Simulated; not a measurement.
# TiAu (Pm-3m) under several functionals

Plane-wave DFT with scalar-relativistic PAW potentials. The same structure was relaxed (cell and atoms, symmetry kept) in separate runs at each level. No spin polarisation.

| level | cutoff (eV) | k mesh | V (Å³/atom) | a (Å) | B0 (GPa) |
| --- | --- | --- | --- | --- | --- |
| LDA | 420 | 14×14×14 | 16.209 | 3.189 | – |
| PBEsol | 420 | 14×14×14 | 16.659 | 3.218 | 160 |
| r2SCAN | 500 | 14×14×14 | 17.036 | 3.242 | – |

Problem. Where does PBE (420 eV, k mesh 14×14×14) fall?

Solution. V (Å³/atom) 17.381, a (Å) 3.264, B0 (GPa) 142. Its volume is the largest of the set. The usual order of volumes, LDA < PBEsol < PBE, holds here (16.209, 16.659, 17.381 Å³/atom). As a rule LDA overbinds; PBEsol, built on the gradient expansion of slowly varying densities, lies between LDA and PBE; PBE's stronger gradient term for exchange weakens bonds. r2SCAN lies 2.0 % under PBE in volume. B0 goes from 160.4 to 141.7 GPa as the volume grows by 4.3 %; on one curve with B' = 4.7 the volume alone, B ∝ V^(−B'), would give 131.2 GPa, and the rest of the difference is the functional's own stiffness.

Spin–orbit coupling is left out, which can shift energies with elements as heavy as these. Spin polarisation was left out, and a magnetic state may lie lower.

Run times: 15 of the runs behind this (inputs of 2 atoms) took 3.6 to 49 s of wall time each (median 4.1 s), on 1 to 2 threads of various AMD EPYC, Arm Neoverse and Intel Xeon processors (where recorded). Some hosts were shared with other jobs. The program was a development build.
